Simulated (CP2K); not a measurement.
# MoPt in CP2K: convergence with cutoff ry

MoPt:

```
CELL_PARAMETERS angstrom
2.82147 0.00000 0.00000
-1.41074 2.44347 0.00000
0.00000 0.00000 4.52709
ATOMIC_POSITIONS crystal
Pt 0.33333 0.66667 0.50000
Mo 0.66667 0.33333 0.00000
```

The cell comes from a database or a generator and needn't be the stable form of this composition.

| Property | Result |
| --- | --- |
| Program | CP2K 2026.2 |
| Task | single point |
| Functional | RPBE |
| Potentials or basis | GTH_POTENTIALS Pt GTH-PBE-q18, Mo GTH-PBE-q14; DZVP-MOLOPT-SR-GTH basis |
| Density cutoff | 1225 eV |
| k mesh | 8 × 8 × 5 |
| Occupations | fermi-dirac, width 0.05 eV |
| Spin | no spin polarisation |

These are the settings of the first run; the series varies cutoff ry, with any setting tied to it.

Hardware: 1 thread of Arm Neoverse V2, on a shared host.

```
cutoff ry  energy less the tightest run, at zero smearing (meV/atom)  pressure (GPa)  SCF cycles  CPU time (s)  peak memory (GiB)
    90 Ry                                                     -20.67            5.68          14            61               0.26
   140 Ry                                                       4.13            1.04          13            67               0.27
   190 Ry                                                       3.07            0.93          13            66               0.27
   250 Ry                                                      -2.95            1.22          13            63               0.27
   320 Ry                                                      -0.40            1.13          13            65               0.29
   380 Ry                                                      -0.10            1.14          13            69                0.3
   450 Ry                                                       0.13            1.14          13            71               0.31
   560 Ry                                                      -0.02            1.13          13            68               0.34
   720 Ry                                                       0.00            1.13          13            63               0.35
```

Against the tightest run, the energy stays within 1 meV/atom from 320 Ry on; the pressure stays within 0.1 GPa from 250 Ry on. The tightest run that finished is the yardstick and may itself not be fully converged.

Caveat, for the tightest run too: the potentials were made for another functional, which shifts forces and pressure; the basis of atomic orbitals isn't converged, which shifts pressures, moduli and gaps. Spin-orbit coupling is left out, which matters for the levels of Pt.
